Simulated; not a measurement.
EuSi2Pd2: the effect of fixed moment

Crystal: EuSi2Pd2.

```
CELL_PARAMETERS angstrom
-2.11839 2.11839 4.97638
2.11839 -2.11839 4.97638
2.11839 2.11839 -4.97638
ATOMIC_POSITIONS crystal
Eu 0.00000 0.00000 0.00000
Pd 0.75000 0.25000 0.50000
Pd 0.25000 0.75000 0.50000
Si 0.37845 0.37845 0.00000
Si 0.62155 0.62155 0.00000
```

The cell is a database's computed one.

Alike in all runs:

| Property | Result |
| --- | --- |
| Program | unnamed code |
| Task | single point |
| Functional | PBEsol |
| Potentials or basis | built-in PAW |
| Cutoff | 420 eV (not typed: the program's choice for these potentials) |
| k mesh | 7 × 7 × 7 |
| Occupations | fermi-dirac, width 0.05 eV |

| fixed moment | spin | starting moments | energy over the lowest run (meV/atom) | pressure (GPa) | largest force (eV/Å) |
| --- | --- | --- | --- | --- | --- |
| 0 | collinear spin, program default start | - | 1364.5 | -7.0 | 0.15 |
| 1.8 | collinear spin, ferromagnetic start | [1.8, 0.0, 0.0, 0.0, 0.0] μB | 827.1 | -4.8 | 0.02 |
| 3.5 | collinear spin, ferromagnetic start | [3.5, 0.0, 0.0, 0.0, 0.0] μB | 331.6 | -2.7 | 0.01 |
| 5.2 | collinear spin, ferromagnetic start | [5.2, 0.0, 0.0, 0.0, 0.0] μB | 65.2 | -3.7 | 0.02 |
| 7 | collinear spin, ferromagnetic start | [7.0, 0.0, 0.0, 0.0, 0.0] μB | 0.0 | -3.8 | 0.11 |
| 8.8 | collinear spin, ferromagnetic start | [8.8, 0.0, 0.0, 0.0, 0.0] μB | ? | ? | ? |
| 10.5 | collinear spin, ferromagnetic start | [10.5, 0.0, 0.0, 0.0, 0.0] μB | 427.3 | -0.5 | 0.36 |
| 14 | collinear spin, ferromagnetic start | [14.0, 0.0, 0.0, 0.0, 0.0] μB | 2102.8 | 12.9 | 0.03 |

Task: What does the run with fixed moment 8.8 give?

Result: Energy over the lowest run 104.2 meV/atom; pressure -2.7 GPa; largest force 0.14 eV/Å.

Worked out: A parabola through the other rows of the energy over the lowest run, of slope 170 meV/atom per unit of fixed moment there, gives 180.9 meV/atom, against the run's 104.2. The pressure follows no smooth curve through the other rows. The largest force follows no smooth curve through the other rows.

Caveats: the total moment is fixed, so each spin has its own Fermi level; the PAW data sets come from PBE, with cores solved anew for the run's functional, which leaves a small shift of forces and pressure; the thresholds are loose for stress.

Time and hardware: 8 timed runs behind this (PBEsol single point; inputs of 5 atoms) took 7.3 to 60 s of wall time each (median 8.6 s), on 2 threads of Intel Xeon 6975P-C (Granite Rapids). Launch command: `dft run input.yaml --threads 2 --pin off --max-ram 5632MiB --backend cpu --events-out ev --progress --plain --runs-dir out`. The hosts were shared with other jobs. The program was a development build.
